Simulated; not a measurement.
The following input was run with an electronic-structure code.

```yaml
crystal:
  lattice:
    - [-1.88436105, 1.88436105, 3.9355434]
    - [1.88436105, -1.88436105, 3.9355434]
    - [1.88436105, 1.88436105, -3.9355434]
  atoms:
    - { symbol: Nb, position: [0.0, 0.0, 0.0] }
    - { symbol: Pd, position: [0.75, 0.25, 0.5] }
    - { symbol: Pd, position: [0.25, 0.75, 0.5] }
    - { symbol: Pd, position: [0.5, 0.5, 0.0] }
basis:
  ecutwfc: 500
kpoints:
  mp_grid: { grid: [16, 16, 16] }
hamiltonian:
  xc: r2scan
scf:
  occupations: { method: gaussian, width: 0.1 }
output:
  forces: true
  stress: true
  eigenvalues: true
  populations: true
```

Run as
```bash
dft run input.yaml --threads 1 --pin off --max-ram 1331MiB --backend cpu --events-out ev --progress --plain --runs-dir out
```

All numbers below come from DFT r2SCAN, scalar-relativistic, plane waves, PAW.

From the run's log, abridged (iterations and final results):

```
SCF iter   1: F=—  HF=-25522.298198 eV  |F-HF|=—  |Δ(HF+E_count)|=         —  Δρ=2.19e-2  dr2=4.13e-1  dr2_τ=7.40e-2  ethr=1.77e-3  ⟨swp⟩=5.6  Hψ=54165  notcnv=0
SCF iter   2: F=—  HF=-25522.278684 eV  |F-HF|=—  |Δ(HF+E_count)|=   1.95e-2  Δρ=8.68e-3  dr2=1.44e-2  dr2_τ=1.42e-2  ethr=6.17e-4  ⟨swp⟩=2.0  Hψ=19104  notcnv=0  defer=561
SCF iter   3: F=—  HF=-25522.280088 eV  |F-HF|=—  |Δ(HF+E_count)|=   1.40e-3  Δρ=4.20e-3  dr2=5.21e-3  dr2_τ=2.40e-4  ethr=2.15e-5  ⟨swp⟩=2.8  Hψ=24947  notcnv=0  defer=561
SCF iter   4: F=—  HF=-25522.280040 eV  |F-HF|=—  |Δ(HF+E_count)|=   4.76e-5  Δρ=8.75e-4  dr2=2.83e-4  dr2_τ=2.88e-5  ethr=7.77e-6  ⟨swp⟩=2.6  Hψ=24042  notcnv=0  defer=561
SCF iter   5: F=—  HF=-25522.280114 eV  |F-HF|=—  |Δ(HF+E_count)|=   7.42e-5  Δρ=4.48e-4  dr2=1.25e-4  dr2_τ=1.66e-5  ethr=4.22e-7  ⟨swp⟩=2.0  Hψ=20841  notcnv=0  defer=561
SCF iter   6: F=—  HF=-25522.280111 eV  |F-HF|=—  |Δ(HF+E_count)|=   3.31e-6  Δρ=1.43e-4  dr2=1.36e-5  dr2_τ=1.27e-6  ethr=1.87e-7  ⟨swp⟩=2.2  Hψ=18235  notcnv=0  defer=561
SCF iter   7: F=—  HF=-25522.280119 eV  |F-HF|=—  |Δ(HF+E_count)|=   8.42e-6  Δρ=5.09e-5  dr2=2.00e-6  dr2_τ=3.94e-7  ethr=2.03e-8  ⟨swp⟩=2.0  Hψ=19611  notcnv=0  defer=561
SCF iter   8: F=—  HF=-25522.280120 eV  |F-HF|=—  |Δ(HF+E_count)|=   1.62e-7  Δρ=1.45e-5  dr2=1.23e-7  dr2_τ=1.77e-9  ethr=2.98e-9  ⟨swp⟩=2.1  Hψ=19716  notcnv=0  defer=561
SCF iter   9: F=-25522.280120 eV  HF=-25522.280120 eV  |F-HF|=1.76e-9  |Δ(HF+E_count)|=   7.60e-8  Δρ=3.24e-6  dr2=4.94e-9  dr2_τ=1.14e-10  ethr=1.49e-10  ⟨swp⟩=8.8  Hψ=51859  notcnv=0
SCF 1 converged in 9 iterations: F = -25522.280120 eV  dr2 = 4.94e-9
SCF converged after 9 iterations
Free energy (F): -25522.280120 eV
Harris-Foulkes:  -25522.280120 eV  (|F-HF|=1.76e-9)
Internal energy: -25522.271374 eV  (E = F + TS)
E sigma→0 (E₀):  -25522.275747 eV
Entropy (-TS):   -0.008745 eV (-2.186 meV/atom)
Fermi energy:    22.685967 eV
--- Per-component energies (eV) ---
  E_band       = -397.043872
  E_kinetic    = 1951.159393
  E_local      = -5726.439703  (includes V_loc(G=0)·N_el)
  E_nonlocal   = 766.044597
  E_hartree    = 2319.973357
  E_xc         = -657.383333
  E_vxc        = -945.418258  (∫ρ·V_xc dr)
  E_paw        = -14404.952317  (= ΣΔE_a)
  E_vpaw       = -1149.680441  (= ΣTr[D̂ρ^β])
  E_aug_tail   = 0.000339  (compensation charges beyond the density's cutoff)
  E_vtau       = 67.339789  (kinetic-family band-sum trace: ∫τ·v_τ [+ j·A + Jᵃ·Aᵃ] dr)
  E_ewald      = -9769.125016
  E_core_change = -1.548690  (= ΣΔE_core)
  E_smearing   = -0.008745  (= −TS)
--- Forces (eV/Å), atoms counted from 1 ---
  atom   1  Nb     0.00000000     0.00000000     0.00000000
  atom   2  Pd     0.00000000     0.00000000     0.00000000
  atom   3  Pd     0.00000000     0.00000000     0.00000000
  atom   4  Pd     0.00000000     0.00000000     0.00000000
--- Stress (GPa, compression-positive) ---
       24.889667       0.000000       0.000000
        0.000000      24.889667       0.000000
        0.000000       0.000000      21.930901
  P = ⅓ Tr σ = 23.9034 GPa (239.034 kbar)
--- Band table (eV; the first three rows and the last of 349) ---
  k-point 0: bands = ["-64.8686", "-64.8040", "-64.7774", "-34.8996", "-29.8985", "-29.8463", "-29.8463", "-29.8307", "-29.8307", "-29.7331", "-29.5273", "-29.5273", "-29.4911", "-10.2414", "-10.2414", "-10.2238", "14.2102", "15.6962", "16.0689", "16.7806", "16.8430", "18.0131", "18.0131", "18.2646", "18.2646", "18.5695", "19.4754", "19.4754", "20.0006", "20.1582", "21.0194", "22.3704", "23.3785", "23.9852", "24.2021", "24.2021", "25.2721", "26.1344", "32.1586", "32.1586", "32.8136"]
  k-point 1: bands = ["-64.8674", "-64.8040", "-64.7785", "-34.9000", "-29.8971", "-29.8528", "-29.8457", "-29.8314", "-29.8187", "-29.7278", "-29.5396", "-29.5265", "-29.4920", "-10.2474", "-10.2431", "-10.2239", "14.3264", "15.7735", "16.1460", "16.8560", "16.9077", "17.9341", "18.0832", "18.1768", "18.2950", "18.6245", "19.4281", "19.4443", "20.0530", "20.1664", "20.9622", "22.2353", "23.3976", "23.4380", "23.8665", "24.1980", "25.8334", "26.1433", "31.9381", "32.0391", "32.0885"]
  k-point 2: bands = ["-64.8638", "-64.8042", "-64.7818", "-34.9008", "-29.8945", "-29.8689", "-29.8447", "-29.8317", "-29.7844", "-29.7152", "-29.5745", "-29.5244", "-29.4945", "-10.2627", "-10.2476", "-10.2242", "14.6616", "15.9647", "16.3994", "17.0724", "17.0968", "17.7170", "17.9156", "18.2929", "18.3467", "18.7732", "19.3905", "19.4040", "20.0507", "20.1789", "20.8029", "21.9445", "22.4489", "23.4149", "23.5529", "24.1700", "25.1489", "27.4546", "31.0837", "31.2552", "31.6249"]
  k-point 348: bands = ["-64.8381", "-64.8345", "-64.7774", "-34.9080", "-29.9310", "-29.9310", "-29.7886", "-29.7348", "-29.7348", "-29.7295", "-29.5913", "-29.5383", "-29.5383", "-10.2493", "-10.2349", "-10.2349", "15.4699", "15.7905", "16.0548", "16.0548", "16.4222", "16.5068", "17.0405", "17.3670", "19.4516", "20.0497", "20.0497", "20.2415", "20.9450", "20.9450", "21.1460", "21.4244", "22.3688", "24.5347", "24.8861", "25.0371", "25.0371", "25.9994", "26.2008", "26.2008", "34.2649"]
--- Löwdin populations: 4 sites ---
  site symbol q [e]
     0     Nb     13.9674
     1     Pd     17.2625
     2     Pd     17.2625
     3     Pd     17.2670
  spilling = 0.018517 (of n_electrons = 67.000000)
```

The calculation finished and met its thresholds.

Run time: the r2SCAN single point behind this (4 atoms in its input) took 3.3 min of wall time on one thread (processor not recorded). The program was a development build.
